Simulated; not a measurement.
**One input on several machines: PBE with spin-orbit coupling, a 3×3×3 supercell of ThP (Fm-3m)**

All times were clocked for whole runs of the program, start-up included, one run at a time with no other job on the machine: an Arm Neoverse N1 node (56 of its 64 cores, memory capped at 64 GiB); a node with eight NVIDIA H100 80GB cards and 96 AMD EPYC 7R13 cores; an Intel Xeon 6975P-C node (Granite Rapids, 96 cores, 192 hardware threads, 360 GiB). Times and memory are rounded to two significant figures, and ratios are formed from the unrounded values. A row is a single run, so small differences between rows aren't established. System services beside the runs took up to 2 cores (rounded up). Runs with a thread on every core shared the cores with them. Precision is the program's default, which can work at lower precision in parts of a run. Card memory is the largest of readings taken every 0.4 s, so short peaks can be missed, and it isn't given for runs under about 3 s. It shows what a run took, which needn't be the least that it can run in: the program holds more work at once where threads and free memory allow.

Commands are shown without the flags for output files and display.

```
atoms                                                              : 54
valence electrons                                                  : 459
cell volume                                                        : 1335 Å³
cutoff (chosen by the program)                                     : 420 eV
k mesh                                                             : 2×2×2
k points solved                                                    : 8
symmetry operations used (translations within a supercell counted) : 1
plane waves at Γ                                                   : 26229
dense FFT grid                                                     : 90×90×90
bands at the start                                                 : 568
spin                                                               : spin-orbit
first density                                                      : superposed atoms
```

The input file:

```yaml
crystal:
  lattice:
    - [0.000000, 8.740500, 8.740500]
    - [8.740500, 0.000000, 8.740500]
    - [8.740500, 8.740500, 0.000000]
  atoms:
    - { symbol: Th, position: [0.000000, 0.000000, 0.000000] }
    - { symbol: P, position: [0.166667, 0.166667, 0.166667] }
    - { symbol: Th, position: [0.000000, 0.000000, 0.333333] }
    # ... 50 more atoms, left out here ...
    - { symbol: P, position: [0.833333, 0.833333, 0.833333] }
  symmetry: { detect: false }
kpoints:
  mp_grid: { grid: [2, 2, 2] }
hamiltonian:
  xc: pbe
magnetization: { noncollinear: true, spin_orbit: true }
scf:
  occupations: { method: fermi_dirac, width: 0.1 }
output: { eigenvalues: true }
```

| machine share | command | wall time | SCF clock | outside it | CPU time | SCF iterations | threads | host memory (GiB) | fullest card (GiB) | remarks |
| --- | --- | --- | --- | --- | --- | --- | --- | --- | --- | --- |
| 1 × H100 | dft run input.yaml --backend cuda --devices 1 | 8.9 s | 7.1 s | 1.8 s | 51 s | 8 | 48 | 2.6 | 54 | card 54 of 80 GiB; slots 8→6 |
| 56 threads, Neoverse N1 | taskset -c 8-63 dft run input.yaml --backend cpu --max-ram 64GiB | 5.1 min | 5.1 min | 1.0 s | 3.7 h | 8 | 56 | 45 |  | host 45 of 64 GiB; slots 8→3 |
| 96 threads, Xeon 6975P-C | dft run input.yaml --backend cpu | 41 s | 40 s | 0.83 s | 54 min | 8 | 96 | 74 |  | closing search 6.6 s |

The SCF clock is the program's own. It runs from the start of the first SCF loop to the final result and holds forces, stress, later SCFs and response steps. Outside it lie start-up, exit and the set-up ahead of the first loop, which depends on the cell and the method.

«slots a→b»: to fit the memory the program cut the eigensolver solves (one k point and spin each) that it holds at once from a to b, which trades time for memory. «closing search a s»: at the SCF's close the program searches for levels that the SCF missed, which took a s of the SCF clock (told where that is 15 % of it or more). «card a of b GiB» or «host a of b GiB»: the run took three quarters or more of a card's memory (or the program reckoned to fill 85 % of what was free), or 60 % or more of the host memory that it had. The program fits its work to the free memory, so such a run may be limited by memory even where its log doesn't say so. Rows whose remarks tell of memory aren't like for like with rows without. Of long logs only the start and the end were kept, so a limit that memory set in between can be missed.

Among these rows the slowest by wall time (56 threads, Neoverse N1, see its remark on memory) takes 34 times as long as the fastest (1 × H100, see its remark on memory). Up to 20 % of a wall time lies outside the SCF clock (1 × H100), so the wall times show the speed at the clocked work only in part. On the SCF clock alone the slowest (56 threads, Neoverse N1, see its remark on memory) takes 43 times as long as the fastest (1 × H100, see its remark on memory).

Question: How long does the same input take on 96 threads, EPYC 7R13 (dft run input.yaml --backend cpu)?

Answer: 2.3 min, in 8 SCF iterations, 3.5 times the time on 96 threads, Xeon 6975P-C; peak host memory 74 GiB.
